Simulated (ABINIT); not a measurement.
A run of ABINIT 10.8.3 (patched build):

run.abi

```
# Pseudopotentials
pp_dirpath "./"
pseudos "Zr.LDA_PW-JTH.xml, S.LDA_PW-JTH.xml"

# Structure
acell 5.1784842734 3.65162466 9.1978883068 Angstrom
rprim
     1.0000000000     0.0000000000     0.0000000000
     0.0000000000     1.0000000000     0.0000000000
    -0.1291837451     0.0000000000     0.9916206734
ntypat 2
znucl 40 16
natom 8
typat 1 1 2 2 2 2 2 2
xred
     0.7152415500     0.2500000000     0.3482132700
     0.2847584500     0.7500000000     0.6517867300
     0.4766156600     0.7500000000     0.1761873800
     0.5233843400     0.2500000000     0.8238126200
     0.7621364200     0.7500000000     0.5527937500
     0.2378635800     0.2500000000     0.4472062500
     0.1257356200     0.2500000000     0.8240944100
     0.8742643800     0.7500000000     0.1759055900
chkprim 0
chksymtnons 0
tolsym 1.0e-6

# Plane-wave basis
ecut 20.0
pawecutdg 40.0
pawovlp -1

# k points
kptopt 1
ngkpt 4 5 2
nshiftk 1
shiftk 0.0 0.0 0.0

# Exchange and correlation
ixc 7

# Bands and occupations
nband 36
occopt 3
tsmear 0.00183747

# SCF cycle
nstep 100
tolvrs 1.0e-9

# Output
iomode 3
prtwf 0
prtden 0
prteig 0
prtebands 0

# Relaxation
ionmov 2
ntime 60
tolmxf 0.0002
optcell 2
dilatmx 1.08
ecutsm 0.5
```

Potentials or basis: JTH PAW LDA v2.0.

Run with:

```bash
$ mpirun --bind-to none -np 4 abinit run.abi > log 2>&1
```

Hardware: 4 MPI ranks on Arm Neoverse V1 (shared host).

Question: How long does it take, and how much memory?

Answer: Wall time 23 min on 4 MPI ranks on Arm Neoverse V1 (shared host), peak memory 0.72 GiB a rank. Counts: scf iterations 343, mpi ranks 4, k points 18, bands 36, plane waves 6276, ion steps 33.
